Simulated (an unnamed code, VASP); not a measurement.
# Cross-check of NaB between VASP and the unnamed code

Wanted: the spread between two codes on one cell, functional and k mesh. The cell is taken from a series of runs on this material, whose earlier steps may have relaxed, scaled, displaced or heated it; both programs get it as it stands.

Method: plane waves, with VASP 6.6.1 beside it; PBEsol, in the unnamed code.

## (1) Set-up

The structure is tetragonal, space group P4/nmm (No. 129). The conventional cell has a = 2.740 Å, b = 2.740 Å, c = 7.929 Å, α = 90.00°, β = 90.00°, γ = 90.00°. Nearest to Na lie 5 B at 2.52 to 3.02 Å and 4 Na at 2.74 Å. Nearest to B lie 8 B at 1.95 to 2.74 Å and 5 Na at 2.52 to 3.02 Å. Farther neighbours are not listed.

## (2) VASP: zone-centre phonons, PBEsol

Second derivatives magnify differences that forces hide, and they need a tight electronic threshold.

Lines of VASP's logs that name or quote its potential files are left out.

INCAR

```
SYSTEM = NaB
PREC = Accurate
ENCUT = 500
EDIFF = 1E-08
NELM = 120
ISMEAR = 1
SIGMA = 0.15
LREAL = .FALSE.
ALGO = Normal
GGA = PS
NBANDS = 16
LORBIT = 11
LWAVE = .FALSE.
LCHARG = .FALSE.
ISIF = 2
IBRION = 8
LASPH = .TRUE.
GGA_COMPAT = .FALSE.
KPAR = 2
```

POSCAR

```
NaB
1.0
    2.7395230115      0.0000000000      0.0000000000
    0.0000000000      2.7395230115      0.0000000000
    0.0000000000      0.0000000000      7.9293461246
Na B
2 2
Direct
    0.0000000000      0.5000000000      0.3051356512
    0.5000000000      0.0000000000      0.6948643488
    0.0000000000      0.5000000000      0.9873526072
    0.5000000000      0.0000000000      0.0126473928
```

KPOINTS

```
Automatic mesh
0
Gamma
14 14 6
0 0 0
```

Potentials, in the order of the species: Na_pv and B (PBE family, release 64).

Run with:

```console
$ mpirun -np 2 vasp_std
```

Numbers of over 12 decimals in the logs are rounded to 6 here.

Log:

```text
[banner, memory and clock lines left out]
running    2 mpi-ranks, on    1 nodes
 distrk:  each k-point on    1 cores,    2 groups
 distr:  one band on    1 cores,    1 groups

 POSCAR found type information on POSCAR NaB
 POSCAR found :  2 types and       4 ions
|                                                                             |
|               ----> ADVICE to this user running VASP <----                  |
|                                                                             |
|     You enforced a specific xc type in the INCAR file but a different       |
|     [... a line on the potential file left out ...]
|     I HOPE YOU KNOW WHAT YOU ARE DOING!                                     |
|                                                                             |

 LDA part: xc-table for (Slater+PW92), standard interpolation
 POSCAR, INCAR and KPOINTS ok, starting setup
 FFT: planning ... GRIDC
 FFT: planning ... GRID_SOFT
 FFT: planning ... GRID
 WAVECAR not read
 entering main loop
       N       E                     dE             d eps       ncg     rms          rms(c)
DAV:   1     0.135492494124E+03    0.13549E+03   -0.10467E+04  4608   0.135E+03
DAV:   2    -0.739885440344E+01   -0.14289E+03   -0.13964E+03  5112   0.346E+02
DAV:   3    -0.149213514747E+02   -0.75225E+01   -0.74448E+01  6056   0.808E+01
DAV:   4    -0.150121541221E+02   -0.90803E-01   -0.90541E-01  5448   0.990E+00
DAV:   5    -0.150138691484E+02   -0.17150E-02   -0.17148E-02  6120   0.130E+00    0.425E+00
DAV:   6    -0.132956254622E+02    0.17182E+01   -0.12081E+01  6288   0.969E+00    0.152E+00
DAV:   7    -0.132040364639E+02    0.91589E-01   -0.38280E-01  4976   0.266E+00    0.839E-01
DAV:   8    -0.131887710868E+02    0.15265E-01   -0.28067E-02  5848   0.120E+00    0.118E-01
DAV:   9    -0.131884799841E+02    0.29110E-03   -0.87959E-04  5680   0.246E-01    0.481E-02
DAV:  10    -0.131884313321E+02    0.48652E-04   -0.13219E-04  5760   0.933E-02    0.964E-03
DAV:  11    -0.131884286134E+02    0.27188E-05   -0.10408E-05  5416   0.196E-02    0.503E-03
DAV:  12    -0.131884289083E+02   -0.29496E-06   -0.12513E-06  5896   0.945E-03    0.106E-03
DAV:  13    -0.131884288565E+02    0.51858E-07   -0.32416E-07  5992   0.441E-03    0.480E-04
DAV:  14    -0.131884288681E+02   -0.11645E-07   -0.46613E-08  5136   0.119E-03    0.153E-04
DAV:  15    -0.131884288672E+02    0.89585E-09   -0.13175E-08  3952   0.510E-04
   1 F= -.13188429E+02 E0= -.13188407E+02  d E =-.665456E-04
 Linear response reoptimize wavefunctions to high precision
DAV:   1    -0.131884288657E+02    0.15166E-08   -0.21426E-09  4152   0.237E-04
DAV:   2    -0.131884288657E+02    0.18190E-10   -0.12117E-10  2752   0.808E-05
 Linear response DOF=           4
 Linear response progress:
  Degree of freedom:   1/  4
       N       E                     dE             d eps       ncg     rms          rms(c)
RMM:   1    -0.156718445106E+00   -0.15672E+00   -0.30972E-01 11649   0.570E+00
RMM:   2    -0.160488489703E+00   -0.37700E-02   -0.19203E-02 18623   0.119E+00    0.115E-02
RMM:   3    -0.160820479876E+00   -0.33199E-03   -0.21176E-03 20951   0.321E-01    0.713E-03
RMM:   4    -0.160823917071E+00   -0.34372E-05   -0.70491E-05 23049   0.676E-02    0.582E-03
RMM:   5    -0.160807338002E+00    0.16579E-04   -0.46368E-06 21637   0.183E-02    0.135E-03
RMM:   6    -0.160797639395E+00    0.96986E-05   -0.85635E-07 22987   0.631E-03    0.117E-03
RMM:   7    -0.160786210158E+00    0.11429E-04   -0.16057E-07 21210   0.220E-03    0.345E-04
RMM:   8    -0.160787501391E+00   -0.12912E-05   -0.79102E-08 22162   0.849E-04    0.108E-04
RMM:   9    -0.160788394592E+00   -0.89320E-06   -0.33093E-08 23476   0.414E-04    0.967E-06
RMM:  10    -0.160788575267E+00   -0.18068E-06   -0.99971E-09 23988   0.218E-04    0.167E-05
RMM:  11    -0.160788515586E+00    0.59681E-07    0.76492E-08 22602   0.162E-04    0.723E-06
RMM:  12    -0.160788577342E+00   -0.61755E-07    0.53443E-08 22989   0.119E-04    0.634E-06
RMM:  13    -0.160788626883E+00   -0.49542E-07    0.37673E-08 20422   0.101E-04    0.303E-07
RMM:  14    -0.160788636985E+00   -0.10102E-07    0.19672E-08 17911   0.880E-05    0.578E-07
RMM:  15    -0.160788639165E+00   -0.21797E-08    0.84586E-09 12686   0.810E-05    0.624E-08
 first order change of Fermi-energy  -0.34705E-05
 force on displaced ion       1 direction 1 :  -0.074   0.000  -0.001
 Linear response progress:
  Degree of freedom:   2/  4
       N       E                     dE             d eps       ncg     rms          rms(c)
RMM:   1    -0.161921054082E+00   -0.16192E+00   -0.25746E-01  4665   0.677E+00
RMM:   2    -0.166290619846E+00   -0.43696E-02   -0.20444E-02  7818   0.116E+00    0.533E-02
RMM:   3    -0.166549290304E+00   -0.25867E-03   -0.98253E-04  8516   0.239E-01    0.218E-02
RMM:   4    -0.166482685944E+00    0.66604E-04   -0.81062E-05  8914   0.738E-02    0.769E-03
RMM:   5    -0.166489782834E+00   -0.70969E-05   -0.10070E-05  9333   0.229E-02    0.435E-03
RMM:   6    -0.166490825143E+00   -0.10423E-05   -0.32706E-06  8784   0.104E-02    0.885E-04
RMM:   7    -0.166489019604E+00    0.18055E-05   -0.10771E-06  9476   0.456E-03    0.347E-04
RMM:   8    -0.166487176434E+00    0.18432E-05   -0.47094E-07  9344   0.187E-03    0.993E-05
RMM:   9    -0.166486805627E+00    0.37081E-06   -0.27103E-07  9654   0.831E-04    0.304E-05
RMM:  10    -0.166486861006E+00   -0.55379E-07    0.23832E-08  9521   0.486E-04    0.912E-06
RMM:  11    -0.166486924631E+00   -0.63625E-07   -0.81896E-08 10018   0.316E-04    0.547E-06
RMM:  12    -0.166487032448E+00   -0.10782E-06    0.30243E-08  9114   0.227E-04    0.152E-06
RMM:  13    -0.166487036150E+00   -0.37024E-08    0.37554E-09  9860   0.170E-04    0.118E-06
 first order change of Fermi-energy  -0.12548E-01
 force on displaced ion       1 direction 3 :   0.000   0.000  -3.162
 Linear response progress:
  Degree of freedom:   3/  4
       N       E                     dE             d eps       ncg     rms          rms(c)
RMM:   1    -0.350936900134E-01   -0.35094E-01    0.16143E-02 21482   0.687E-01
RMM:   2    -0.350873892026E-01    0.63008E-05   -0.10686E-03 19027   0.166E-01    0.131E-01
RMM:   3    -0.352055539932E-01   -0.11816E-03   -0.50452E-04 19617   0.872E-02    0.578E-02
RMM:   4    -0.356919127705E-01   -0.48636E-03   -0.28581E-04 20297   0.615E-02    0.797E-03
RMM:   5    -0.356466268734E-01    0.45286E-04   -0.71544E-06 20955   0.159E-02    0.195E-03
RMM:   6    -0.356741634513E-01   -0.27537E-04   -0.23151E-06 21191   0.426E-03    0.494E-04
RMM:   7    -0.356698850180E-01    0.42784E-05   -0.27867E-08 20812   0.133E-03    0.126E-04
RMM:   8    -0.356715856541E-01   -0.17006E-05   -0.17647E-07 21576   0.364E-04    0.260E-05
RMM:   9    -0.356715028797E-01    0.82774E-07   -0.40517E-08 21834   0.121E-04    0.107E-05
RMM:  10    -0.356714477593E-01    0.55120E-07   -0.13922E-08 21788   0.592E-05    0.226E-06
RMM:  11    -0.356714470766E-01    0.68263E-09   -0.54594E-08 17647   0.445E-05    0.219E-06
 first order change of Fermi-energy   0.22675E-04
 force on displaced ion       3 direction 1 :   1.761   0.000   0.001
 Linear response progress:
  Degree of freedom:   4/  4
       N       E                     dE             d eps       ncg     rms          rms(c)
RMM:   1    -0.438757234653E-01   -0.43876E-01    0.38082E-02 10548   0.996E-01
RMM:   2    -0.438476876215E-01    0.28036E-04   -0.19154E-03  7620   0.269E-01    0.958E-02
RMM:   3    -0.435912295140E-01    0.25646E-03    0.11584E-03  7693   0.153E-01    0.301E-02
RMM:   4    -0.437832252807E-01   -0.19200E-03    0.57413E-05  8000   0.565E-02    0.171E-02
RMM:   5    -0.438435441156E-01   -0.60319E-04   -0.19122E-04  8113   0.258E-02    0.870E-03
RMM:   6    -0.438490105824E-01   -0.54665E-05   -0.76166E-05  8007   0.136E-02    0.293E-03
RMM:   7    -0.438358954604E-01    0.13115E-04   -0.43652E-05  8104   0.533E-03    0.655E-04
RMM:   8    -0.438303605289E-01    0.55349E-05   -0.11419E-05  8177   0.234E-03    0.228E-04
RMM:   9    -0.438285905423E-01    0.17700E-05   -0.42430E-06  8277   0.107E-03    0.652E-05
RMM:  10    -0.438282840779E-01    0.30646E-06   -0.74558E-07  8991   0.349E-04    0.264E-05
RMM:  11    -0.438283029031E-01   -0.18825E-07   -0.22262E-07  8629   0.143E-04    0.503E-06
RMM:  12    -0.438282783509E-01    0.24552E-07    0.15024E-07  9083   0.683E-05    0.138E-06
RMM:  13    -0.438282930329E-01   -0.14682E-07    0.40035E-08  8623   0.454E-05    0.531E-07
RMM:  14    -0.438282960011E-01   -0.29683E-08    0.75293E-09  6648   0.367E-05    0.172E-07
 first order change of Fermi-energy   0.33039E+00
 force on displaced ion       3 direction 3 :   0.000   0.000  -5.796
 Linear response finished
```

From OUTCAR (step 2):

```text
ion  position               nearest neighbor table
   1  0.000  0.500  0.305-
   2  0.500  0.000  0.695-
   3  0.000  0.500  0.987-   4 1.95   4 1.95   4 1.95   4 1.95
   4  0.500  0.000  0.013-   3 1.95   3 1.95   3 1.95   3 1.95

  LATTYP: Found a simple tetragonal cell.
 ALAT       =     2.7395230115
 C/A-ratio  =     2.8944258148

 Subroutine GETGRP returns: Found 16 space group operations
 (whereof  8 operations were pure point group operations)

The static configuration has the point symmetry D_2d.
 The point group associated with its full space group is D_4h.

 Found    144 irreducible k-points:

   k-points           NKPTS =    144   k-points in BZ     NKDIM =    144   number of bands    NBANDS=     16

   dimension x,y,z NGX =    20 NGY =   20 NGZ =   60
   dimension x,y,z NGXF=    40 NGYF=   40 NGZF=  120

   ENCUT  =  500.0 eV  36.75 Ry    6.06 a.u.   4.99  4.99 14.46*2*pi/ulx,y,z

   NELECT =      20.0000    total number of electrons

 k-points in reciprocal lattice and weights: Automatic mesh
   0.00000000  0.00000000  0.00000000       0.001
   0.07142857  0.00000000  0.00000000       0.003
   0.14285714  0.00000000  0.00000000       0.003
   0.21428571  0.00000000  0.00000000       0.003
   0.28571429  0.00000000  0.00000000       0.003
   0.35714286  0.00000000  0.00000000       0.003
   0.42857143  0.00000000  0.00000000       0.003
   0.50000000  0.00000000  0.00000000       0.002
   0.07142857  0.07142857  0.00000000       0.003
[...]
0.50000000  0.42857143  0.50000000       0.003
   0.50000000  0.50000000  0.50000000       0.001

 average (electrostatic) potential at core
       1 -47.3527       2 -47.3527       3 -29.9938       4 -29.9938

  Total        0.0251197      0.0251197      0.0435658      0.0000000      0.0000000      0.0000000
  in kB        0.6762984      0.6762984      1.1729216      0.0000000      0.0000000      0.0000000
  external PRESSURE =       0.8418395 kB  Pullay stress =       0.0000000 kB

  energy-cutoff  :      500.00
  volume of cell :       59.51
      direct lattice vectors                 reciprocal lattice vectors
     2.739523012  0.000000000  0.000000000     0.365027049  0.000000000  0.000000000
     0.000000000  2.739523012  0.000000000     0.000000000  0.365027049  0.000000000
     0.000000000  0.000000000  7.929346125     0.000000000  0.000000000  0.126113804

 POSITION                                       TOTAL-FORCE (eV/Angst)
 -----------------------------------------------------------------------------------
      0.00000      1.36976      2.41953         0.000000     -0.000000      0.008946
      1.36976      0.00000      5.50982         0.000000     -0.000000     -0.008946
      0.00000      1.36976      7.82906         0.000000     -0.000000     -0.005247
      1.36976      0.00000      0.10029         0.000000      0.000000      0.005247
 -----------------------------------------------------------------------------------
    total drift:                               -0.000000      0.000000      0.000000

 Eigenvectors and eigenvalues of the dynamical matrix
 ----------------------------------------------------

   1 f  =   14.488835 THz    91.036032 2PiTHz  483.295498 cm-1    59.920978 meV
             X         Y         Z           dx          dy          dz
      0.000000  1.369762  2.419526    -0.000000   -0.000000    0.121372
      1.369762  0.000000  5.509820     0.000000    0.000000   -0.121372
      0.000000  1.369762  7.829061     0.000000    0.000000   -0.696612
      1.369762  0.000000  0.100286     0.000000    0.000000    0.696612

   2 f  =    9.183020 THz    57.698615 2PiTHz  306.312570 cm-1    37.977901 meV
             X         Y         Z           dx          dy          dz
      0.000000  1.369762  2.419526    -0.000000   -0.000000    0.400410
      1.369762  0.000000  5.509820     0.000000    0.000000    0.400410
      0.000000  1.369762  7.829061     0.000000    0.000000   -0.582814
      1.369762  0.000000  0.100286     0.000000    0.000000   -0.582814

   3 f  =    5.918236 THz    37.185374 2PiTHz  197.411109 cm-1    24.475847 meV
             X         Y         Z           dx          dy          dz
      0.000000  1.369762  2.419526     0.000000   -0.000000   -0.696612
      1.369762  0.000000  5.509820    -0.000000    0.000000    0.696612
      0.000000  1.369762  7.829061     0.000000   -0.000000   -0.121372
      1.369762  0.000000  0.100286    -0.000000   -0.000000    0.121372

   4 f  =    1.405037 THz     8.828109 2PiTHz   46.866997 cm-1     5.810764 meV
             X         Y         Z           dx          dy          dz
      0.000000  1.369762  2.419526    -0.360274    0.605661    0.000000
      1.369762  0.000000  5.509820     0.360274   -0.605661    0.000000
      0.000000  1.369762  7.829061    -0.029709    0.049944    0.000000
      1.369762  0.000000  0.100286     0.029709   -0.049944    0.000000

   5 f  =    1.405037 THz     8.828109 2PiTHz   46.866997 cm-1     5.810764 meV
             X         Y         Z           dx          dy          dz
      0.000000  1.369762  2.419526    -0.605661   -0.360274   -0.000000
      1.369762  0.000000  5.509820     0.605661    0.360274   -0.000000
      0.000000  1.369762  7.829061    -0.049944   -0.029709   -0.000000
      1.369762  0.000000  0.100286     0.049944    0.029709   -0.000000

   6 f  =    0.535046 THz     3.361796 2PiTHz   17.847227 cm-1     2.212773 meV
             X         Y         Z           dx          dy          dz
      0.000000  1.369762  2.419526    -0.058309    0.533668    0.000000
      1.369762  0.000000  5.509820    -0.058309    0.533668    0.000000
      0.000000  1.369762  7.829061     0.049986   -0.457493    0.000000
      1.369762  0.000000  0.100286     0.049986   -0.457493    0.000000

   7 f  =    0.535046 THz     3.361796 2PiTHz   17.847227 cm-1     2.212773 meV
             X         Y         Z           dx          dy          dz
      0.000000  1.369762  2.419526     0.533668    0.058309   -0.000000
      1.369762  0.000000  5.509820     0.533668    0.058309   -0.000000
      0.000000  1.369762  7.829061    -0.457493   -0.049986   -0.000000
      1.369762  0.000000  0.100286    -0.457493   -0.049986   -0.000000

   8 f/i=    0.008001 THz     0.050270 2PiTHz    0.266878 cm-1     0.033089 meV
             X         Y         Z           dx          dy          dz
      0.000000  1.369762  2.419526    -0.000000    0.000000   -0.582814
      1.369762  0.000000  5.509820    -0.000000    0.000000   -0.582814
      0.000000  1.369762  7.829061    -0.000000    0.000000   -0.400410
      1.369762  0.000000  0.100286    -0.000000    0.000000   -0.400410

   9 f/i=    0.142911 THz     0.897935 2PiTHz    4.766993 cm-1     0.591031 meV
             X         Y         Z           dx          dy          dz
      0.000000  1.369762  2.419526    -0.090030   -0.451323   -0.000000
      1.369762  0.000000  5.509820    -0.090030   -0.451323   -0.000000
      0.000000  1.369762  7.829061    -0.105021   -0.526472   -0.000000
      1.369762  0.000000  0.100286    -0.105021   -0.526472   -0.000000

  10 f/i=    0.142911 THz     0.897935 2PiTHz    4.766993 cm-1     0.591031 meV
             X         Y         Z           dx          dy          dz
      0.000000  1.369762  2.419526     0.451323   -0.090030   -0.000000
      1.369762  0.000000  5.509820     0.451323   -0.090030   -0.000000
      0.000000  1.369762  7.829061     0.526472   -0.105021   -0.000000
      1.369762  0.000000  0.100286     0.526472   -0.105021   -0.000000

  11 f/i=    8.961326 THz    56.305671 2PiTHz  298.917658 cm-1    37.061049 meV
             X         Y         Z           dx          dy          dz
      0.000000  1.369762  2.419526     0.049844    0.029877    0.000000
      1.369762  0.000000  5.509820    -0.049844   -0.029877   -0.000000
      0.000000  1.369762  7.829061    -0.604444   -0.362313   -0.000000
      1.369762  0.000000  0.100286     0.604444    0.362313    0.000000

  12 f/i=    8.961326 THz    56.305671 2PiTHz  298.917658 cm-1    37.061049 meV
             X         Y         Z           dx          dy          dz
      0.000000  1.369762  2.419526     0.029877   -0.049844    0.000000
      1.369762  0.000000  5.509820    -0.029877    0.049844    0.000000
      0.000000  1.369762  7.829061    -0.362313    0.604444    0.000000
      1.369762  0.000000  0.100286     0.362313   -0.604444   -0.000000

 ELASTIC MODULI CONTR FROM IONIC RELAXATION (kBar)
 Direction    XX          YY          ZZ          XY          YZ          ZX
 --------------------------------------------------------------------------------
 XX          -2.3324     -2.3324    -24.4883      0.0000      0.0000     -0.0000
 YY          -2.3324     -2.3324    -24.4883      0.0000      0.0000     -0.0000
 ZZ         -24.4883    -24.4883   -295.9392      0.0000      0.0000     -0.0000
 XY           0.0000      0.0000      0.0000      0.0000      0.0000      0.0000
 YZ           0.0000      0.0000      0.0000      0.0000     -0.2702     -0.0000
 ZX          -0.0000     -0.0000     -0.0000      0.0000     -0.0000     -0.0029
 --------------------------------------------------------------------------------
```

(Continued in part 2 of 2.)

[Lines on the potential files, build, host, timing and source positions are cut from VASP's logs without a mark.]

[Logs are printed without paths, hosts, clocks, repeated set-up lines and the standing remarks that a program may print on its own settings, such as how far it seeks lower states.]

[Hosts, paths, dates, database ids (printed as entryN), source tags and the programs' standing remarks are cut or masked in the printed files.]

[VASP runs that did not converge can be left out without a line of their own.]
